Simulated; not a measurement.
# What strain does to CsAu (Pm-3m)

CsAu (Pm-3m) from a database structure, relaxed with r2SCAN. It is cubic, Pm-3m (No. 221); a = 4.277 Å in the conventional setting, 39.11 Å³ an atom. Around Cs lie 8 Au at 3.70 Å; around Au lie 8 Cs at 3.70 Å.

The axes x, y and z are those of this cell:
```xyz
2
Lattice="4.2767 0.0000 0.0000 0.0000 4.2767 0.0000 0.0000 0.0000 4.2767" Properties=species:S:1:pos:R:3 pbc="T T T"
Cs    0.0000    0.0000    0.0000
Au    2.1383    2.1383    2.1383
```

Unstrained: With PBE the valence top lies at R and the conduction bottom at X, 0.989 eV higher; the smallest vertical gap, at R, is 1.610 eV. With r2SCAN the valence top lies at R and the conduction bottom at X, 1.320 eV higher; the smallest vertical gap, at R, is 1.883 eV. With HSE06 the valence top lies at R and the conduction bottom at X, 1.183 eV higher; the smallest vertical gap, at R, is 1.834 eV. Meshes: PBE 6×6×6, r2SCAN 6×6×6, HSE06 4×4×4. Strains are changes of length per length. After each strain the atoms were relaxed again with r2SCAN within the symmetry that the strain leaves, so tilts or polar shifts that break it weren't tested; points keep the names that they have in the unstrained zone. The values are computed, spin-unpolarised, and not measurements.

Changes of the least gap in eV (an overlap counts as a negative gap):
```
                                                       strain  volume change (%)  space group     PBE  r2SCAN   HSE06  energy rise, r2SCAN (meV/atom)
                            isotropic +5.17 % on every length              +16.3        Pm-3m  +0.207  +0.188  +0.219                            33.8
                           biaxial +3.98 % in x and y, z held               +8.1       P4/mmm  +0.073  +0.063  +0.080                            11.6
                                     uniaxial -2.97 % along z               -3.0       P4/mmm  -0.067  -0.062  -0.068                             2.4
epitaxial -4.98 % in the xy plane, free normal strain +4.60 %               -5.6       P4/mmm  -0.253  -0.239  -0.251                            14.4
```

Isotropic +5.17 % on every length. HSE06: the gap goes from 1.183 to 1.402 eV (+0.219 eV). Stress change with r2SCAN, compression positive: xx -1.44, yy -1.44, zz -1.44 GPa. For HSE06, dE_g/d ln V = 1.4 eV over this step.

Biaxial +3.98 % in x and y, z held. HSE06: the gap goes from 1.183 to 1.263 eV (+0.080 eV). Stress change with r2SCAN, compression positive: xx -1.07, yy -1.07, zz -0.56 GPa.

Uniaxial -2.97 % along z, other directions held. HSE06: the gap goes from 1.183 to 1.115 eV (-0.068 eV). Stress change with r2SCAN, compression positive: xx +0.32, yy +0.32, zz +0.69 GPa.

Epitaxial -4.98 % in the xy plane, free normal strain +4.60 %. HSE06: the gap goes from 1.183 to 0.932 eV (-0.251 eV); the X points, equivalent before, split by 113 meV, and the conduction bottom lies at those like (0, 0, 1/2). Stress change with r2SCAN, compression positive: xx +1.24, yy +1.24, zz +0.03 GPa.

Spin-orbit coupling is left out, which matters wherever the heavy atoms make up the band edges.

The meshes of the hybrids are coarse, so their gaps aren't converged to the digits shown.

Wall time of the runs with 2 atoms in the input: PBE single point (5 runs), 0.81 to 1.6 s each; r2SCAN single point (5 runs), 2.1 to 3.9 s each; HSE06 single point (5 runs), 23 to 25 s each. They ran on 4 threads of Arm Neoverse V1. Launch command: `dft run input.yaml --threads 4 --pin off --max-ram 4608MiB --backend cpu --events-out ev --progress --plain --runs-dir out`. This isn't a like-for-like benchmark. The hosts were shared with other jobs. The program was a development build.
